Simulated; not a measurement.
## Compressing ScCu: a fit and a missing row

ScCu, Pm-3m, a = 3.209 Å. The structure is a COD entry; whether it is the stable form wasn't checked. The program: PBEsol, PAW, 420 eV, Γ-centred 14×14×14 mesh on 2 atoms, Gaussian smearing 0.10 eV; no spin polarisation. Symmetry fixes shape and atoms, so the cell is only scaled; pressure is positive in compression.

| V (Å³/atom) | P (GPa) |
| --- | --- |
| 14.545 | 16.44 |
| 15.041 | 11.32 |
| 15.537 | 6.94 |
| 16.033 | ? |
| 16.529 | 0.00 |
| 17.024 | -2.74 |
| 17.520 | -5.08 |
| 18.181 | -7.68 |

Take V0 = 16.529 Å³/atom, fit the third-order Birch–Murnaghan form to the other rows, and predict the missing pressure.

With the Eulerian strain f = ½[(V0/V)^(2/3) − 1] and y = P/[3f(1 + 2f)^(5/2)], the form is the line y = B0 + 1.5 B0 (B0′ − 4) f. Rows (f, y): 0.04449, 99.5; 0.03246, 99.3; 0.02106, 99.1; -0.00974, 98.5; -0.01904, 98.0; -0.03077, 97.5. Means f = 0.006410, y = 98.650; Σ(Δf)² = 0.004634, ΣΔfΔy = 0.1176; the slope is their ratio. y = 98.49 + 25.38 f GPa, so B0 = 98.5 GPa and B0′ = 4 + 2 × (25.38)/(3 × 98.49) = 4.17. At V = 16.033, f = 0.01026, y = 98.75 and P = 3.20 GPa. The run gave 3.20 GPa, the same to the digits shown.

Wall-clock times with 2 atoms in the input, where recorded: PBEsol single point (7 runs), 3.2 to 4.6 s each on one thread of Arm Neoverse V2; PBEsol cell relaxation, 13 s on 2 threads of Intel Xeon Platinum 8259CL (Skylake/Cascade Lake). This isn't a like-for-like benchmark. The hosts were shared, so the times are rough. The program was a development build.
